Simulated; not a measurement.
Runs of the program on BaP2Rh2. It takes space group I4/mmm (No. 139, tetragonal). Conventional cell: a = 3.950 Å, b = 3.950 Å, c = 12.791 Å, α = 90.00°, β = 90.00°, γ = 90.00°. Ba (site symmetry 4/mmm) is surrounded by 8 P at 3.40 Å and 8 Rh at 3.76 Å. Around Rh (site symmetry -4m2) lie 4 P at 2.35 Å. P (site symmetry 4mm) has 4 Rh at 2.35 Å as nearest neighbours. The cell is a database's computed one.

| task | level | spin | cell | k mesh | cutoff (eV) | smearing | points for each segment of the path | gap on the mesh (eV) | pressure (GPa) | relaxed volume (Å³/atom) | largest force (eV/Å) |
| --- | --- | --- | --- | --- | --- | --- | --- | --- | --- | --- | --- |
| band structure | RPBE | off | as given | 9 × 9 × 9 | 420 | fermi-dirac 0.05 eV | 14 | none | 3.9 | - | 0.49 |
| relaxation of cell and atoms | RPBE | off | relaxed | 9 × 9 × 9 | 420 | fermi-dirac 0.05 eV | - | - | 0.0 | 20.55 | - |
| band structure | BLYP | off | as given | 9 × 9 × 9 | 420 | fermi-dirac 0.05 eV | 14 | none | (a) | - | 0.77 |
| relaxation of cell and atoms | revPBE | off | relaxed | 9 × 9 × 9 | 420 | fermi-dirac 0.05 eV | - | - | 0.0 | 20.39 | 0.01 |
| band structure | revPBE | off | as given | 9 × 9 × 9 | 420 | fermi-dirac 0.05 eV | 14 | none | 3.2 | - | 0.46 |
| band structure | r2SCAN | off | as given | 9 × 9 × 9 | 500 | fermi-dirac 0.05 eV | 14 | none | (b) | - | 0.04 |
| single point | PBE | off | as given | 9 × 9 × 9 | 420 | gaussian 0.012 eV | - | none | 1.3 | - | 0.39 |
| band structure | PBEsol | SOC, no magnetisation | as given | 7 × 7 × 7 | 420 | fermi-dirac 0.05 eV | 14 | none | -3.3 | - | 0.08 |

Alike in all rows: potentials or basis built-in PAW.

Task: Fill in the values left out.

Result: (a) 7.9; (b) -0.5.

Caveats: the PAW data sets come from PBE, with cores solved anew for the run's functional, which leaves a small shift of forces and pressure (some runs); spin-orbit coupling is left out, which moves the levels of the heavy elements (some runs); the plane-wave basis is chosen anew once the cell has moved, so the energies of steps on either side of that aren't comparable (some runs).

A k mesh can miss the band edges, and rows without SOC leave out spin-orbit coupling on Ba, Rh.

A gap of «none» marks a metal or a gap under the smearing width.

Timing: 8 timed runs behind this (inputs of 5 atoms) took 2.2 to 51 s of wall time each (median 7.1 s), on 2 threads of AMD EPYC 9R45 (Zen 5). Of these: PBE single point, 2.2 s; RPBE band structure, 4.9 s; revPBE band structure, 6.5 s; revPBE cell relaxation, 7.8 s; r2SCAN band structure, 9.7 s; PBEsol band structure with spin-orbit coupling, 51 s. Launch command: `dft run input.yaml --threads 2 --pin off --max-ram 5632MiB --backend cpu --events-out ev --progress --plain --runs-dir out`. The times give a sense of scale, and aren't a controlled comparison. The hosts were shared with other jobs. The program was a development build.
